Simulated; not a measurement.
Relaxing YSb

Level of theory: DFT PBEsol, scalar-relativistic, plane waves, PAW. Run with 420 eV cutoff, 12×12×10 k-mesh, Gaussian smearing of 0.10 eV, no spin polarisation.

What was changed: biaxial strain in the a-b plane, c and atoms relaxed: -2.0 %.

Command:

```bash
dft run input.yaml --threads 1 --pin off --max-ram 2560MiB --backend cpu --events-out ev --progress --plain --runs-dir out
```

Input:

```yaml
crystal:
  lattice:
    - [2.9973431639, 2.9973431639, 0.0]
    - [-2.9973431639, 2.9973431639, 0.0]
    - [0.0, 0.0, 6.1904311875]
  atoms:
    - { symbol: "Y", position: [0.5, 0.5, 0.0] }
    - { symbol: "Y", position: [0.0, 0.0, 0.5] }
    - { symbol: Sb, position: [0.0, 0.0, 0.0] }
    - { symbol: Sb, position: [0.5, 0.5, 0.5] }
basis:
  ecutwfc: 420
kpoints:
  mp_grid: { grid: [12, 12, 10] }
hamiltonian:
  xc: pbesol
scf:
  occupations: { method: gaussian, width: 0.1 }
output:
  forces: true
  stress: true
  eigenvalues: true
  write_density: true
  write_potential: true
  elf: true
  volumetric_format: npy
relax:
  adjacent_minimum: "off"
  f_tol: 0.008
  max_steps: 40
  cell: { stress_tol: 0.015, fix: [a, b, gamma] }
```

F is the free energy. Steps run on the plane waves of an earlier cell, but the last one, and at times one on the way, on a freshly chosen basis, so a repeated geometry can differ a little in energy. The held parts of the cell keep their stress, so P needn't end at zero.

Steps:

```tsv
step	F − F(1) (eV)	largest force component (eV/Å)	V (Å³/atom)	P (GPa)
1	0.0000	0.000	27.808	2.15
2	-0.0018	0.000	27.448	3.01
3	-0.0033	0.000	27.602	2.63
4	-0.0033	0.000	27.595	2.64
5	-0.0032	0.000	27.595	2.64
```

Relaxed structure:

```
CELL_PARAMETERS angstrom
2.99734 2.99734 0.00000
-2.99734 2.99734 0.00000
0.00000 0.00000 6.14306
ATOMIC_POSITIONS crystal
Y 0.50000 0.50000 0.00000
Y 0.00000 0.00000 0.50000
Sb 0.00000 0.00000 0.00000
Sb 0.50000 0.50000 0.50000
```

It takes space group I4/mmm (No. 139, tetragonal). Conventional cell: a = 4.239 Å, b = 4.239 Å, c = 6.143 Å, α = 90.00°, β = 90.00°, γ = 90.00°. Around Y (site symmetry 4/mmm) lie 6 Sb at 3.00 to 3.07 Å. Around Sb (site symmetry 4/mmm) lie 6 Y at 3.00 to 3.07 Å.

The run converged. Time: 2.9 min on 1 thread of Arm Neoverse V2, with other jobs on the host, peak memory 0.69 GiB.